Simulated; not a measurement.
# Hf2S (P6_3/mmc), symmetry broken, then relaxed

Method: DFT PBEsol, scalar-relativistic, plane waves, PAW. Cutoff 420 eV, Γ-centred 12×12×4 k-points, Gaussian smearing of 0.15 eV. Spin–orbit coupling is left out, which can shift energies with elements as heavy as these. No spin polarisation. Energies are free energies at this smearing, counted from the undisturbed cell; pressure is positive in compression.

Reference structure (relaxed at this level; it needn't be the usual structure):

```xyz
6
Lattice="3.3465 0.0000 0.0000 -1.6733 2.8982 0.0000 0.0000 0.0000 11.6642" Properties=species:S:1:pos:R:3 pbc="T T T"
Hf    1.6733    0.9661   10.4817
Hf    0.0000    1.9321    4.6496
Hf    1.6733    0.9661    7.0147
Hf    0.0000    1.9321    1.1825
S     0.0000    0.0000    8.7482
S     0.0000    0.0000    2.9161
```

The atoms are displaced (Å, in the unstrained cell):

```
atom ux uy uz
 Hf1   0.055  -0.135  -0.117
 Hf2   0.003  -0.012   0.080
 Hf3   0.033   0.080  -0.029
 Hf4  -0.101  -0.048   0.127
  S5  -0.006  -0.041  -0.176
  S6   0.016   0.155   0.115
```

The atoms are then relaxed in that fixed cell.

Does the relaxation return to the undisturbed structure?

Yes (up to a choice of domain or origin): same space group and volume, and an energy 0.0 meV/atom from it. The disturbance itself cost 97.2 meV/atom. The final space group reads P6_3/mmc (tolerance 0.05 Å) and the volume changes by 0.00 %.

Final structure:

```xyz
6
Lattice="3.3465 0.0000 0.0000 -1.6733 2.8982 0.0000 0.0000 0.0000 11.6642" Properties=species:S:1:pos:R:3 pbc="T T T"
Hf    1.6733    0.9660   10.4822
Hf    0.0000    1.9322    4.6501
Hf    1.6733    0.9661    7.0141
Hf   -0.0001    1.9321    1.1820
S    -1.6732    2.8981    8.7482
S     0.0000    0.0001    2.9161
```

The relaxation, step by step (energy from the first step):

```
step  ΔE (meV/atom) largest force component (eV/Å) pressure (GPa)
   1            0.0                           1.831             n/a
   2          -73.0                           1.055             n/a
   3          -97.1                           0.027             n/a
   4          -97.1                           0.026             n/a
   5          -97.2                           0.002             n/a
```

Cost: 3 runs of about 7.1 core-minutes in all, on AMD EPYC 9R45 (Zen 5) (shared hosts).